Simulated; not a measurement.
# Calculated ³⁹K NMR of the central transition for KLiB₂H₈

Cell: a Materials Project structure (computed, not necessarily an observed phase), atoms as given.

```xyz
48
Lattice="7.8974 0.0000 0.0000 0.0000 4.4054 0.0000 0.0000 0.0000 14.0926" Properties=species:S:1:pos:R:3 pbc="T T T"
K     2.6870    1.1013    1.8206
K     6.6357    1.1013    5.2257
K     5.2104    3.3040   12.2720
K     1.2617    3.3040    8.8670
Li    1.4867    1.1013   12.1536
Li    5.4354    1.1013    8.9854
Li    6.4107    3.3040    1.9391
Li    2.4620    3.3040    5.1073
B     1.9430    1.1013    6.3858
B     5.8916    1.1013    0.6605
B     5.9544    3.3040    7.7069
B     2.0057    3.3040   13.4321
B     7.3401    1.1013   10.7442
B     3.3915    1.1013   10.3947
B     0.5572    3.3040    3.3484
B     4.5059    3.3040    3.6979
H     2.6409    2.0879    6.6175
H     6.5896    0.1148    0.4289
H     5.2565    4.2905    7.4752
H     1.3078    2.3175   13.6638
H     5.2565    2.3175    7.4752
H     1.3078    4.2905   13.6638
H     2.6409    0.1148    6.6175
H     6.5896    2.0879    0.4289
H     1.5592    1.1013    5.2261
H     5.5078    1.1013    1.8202
H     6.3382    3.3040    8.8665
H     2.3895    3.3040   12.2724
H     0.9699    1.1013    7.1388
H     4.9186    1.1013   14.0002
H     6.9274    3.3040    6.9538
H     2.9787    3.3040    0.0925
H     7.8189    2.1160   11.2414
H     3.8702    0.0866    9.8975
H     0.0785    4.3187    2.8512
H     4.0272    2.2893    4.1951
H     0.0785    2.2893    2.8512
H     4.0272    4.3187    4.1951
H     7.8189    0.0866   11.2414
H     3.8702    2.1160    9.8975
H     6.1331    1.1013   10.9450
H     2.1844    1.1013   10.1940
H     1.7643    3.3040    3.1476
H     5.7129    3.3040    3.8987
H     7.5422    1.1013    9.5309
H     3.5935    1.1013   11.6081
H     0.3552    3.3040    4.5617
H     4.3038    3.3040    2.4846
```

Atoms are numbered from 1 in the order listed; like atoms form one site, named after its first atom.

The numbers come from a DFT calculation (r2SCAN, plane waves and PAW, scalar-relativistic, 500 eV cutoff, Γ-centred 4×6×2 k-points, Fermi–Dirac smearing 0.02 eV).

³⁹K has I = 3/2 and Q = 60.30 mb (Pyykkö 2018); at 18.8 T its Larmor frequency is ν₀ = 37.4 MHz. Only the quadrupole interaction is simulated: positions count from each site's isotropic chemical shift, and J coupling is left out, as are shift anisotropy and dipolar coupling, which fast spinning averages.

Simulated pattern of one K site (fast magic-angle spinning, Gaussian broadening 0.03 kHz):

| offset (kHz) | height |
| --- | --- |
| -0.5230 | 0 |
| -0.5089 | 1 |
| -0.4948 | 4 |
| -0.4807 | 8 |
| -0.4666 | 9 |
| -0.4525 | 11 |
| -0.4384 | 15 |
| -0.4243 | 21 |
| -0.4102 | 23 |
| -0.3961 | 25 |
| -0.3820 | 26 |
| -0.3679 | 27 |
| -0.3538 | 28 |
| -0.3397 | 30 |
| -0.3256 | 32 |
| -0.3115 | 35 |
| -0.2974 | 40 |
| -0.2833 | 55 |
| -0.2692 | 84 |
| -0.2551 | 100 |
| -0.2410 | 93 |
| -0.2269 | 85 |
| -0.2128 | 87 |
| -0.1987 | 92 |
| -0.1846 | 87 |
| -0.1705 | 74 |
| -0.1564 | 63 |
| -0.1423 | 57 |
| -0.1282 | 52 |
| -0.1141 | 48 |
| -0.1000 | 45 |
| -0.0859 | 43 |
| -0.0718 | 41 |
| -0.0577 | 39 |
| -0.0436 | 37 |
| -0.0295 | 34 |
| -0.0154 | 27 |
| -0.0013 | 13 |
| 0.0128 | 3 |
| 0.0269 | 0 |

**Question.** Which |C_Q| and η does the pattern imply?

**Answer.** The pattern spans 0.490 kHz before broadening and its centre of gravity is at -0.214 kHz, which fixes P_Q; the places of the horns and steps fix η. That gives P_Q = 0.566 MHz, |C_Q| = 0.522 MHz and η = 0.72. The sign of C_Q can't be read from the pattern.

The run took 1.9 min of wall time (1.9 min of CPU time) and 2.2 GiB at its peak, on 1 thread of AMD EPYC 9R14 (Zen 4) (x86_64; 16 cores open to the job, memory cap 2.5 GiB, no GPU), a shared host with a load of 0.5 a core.
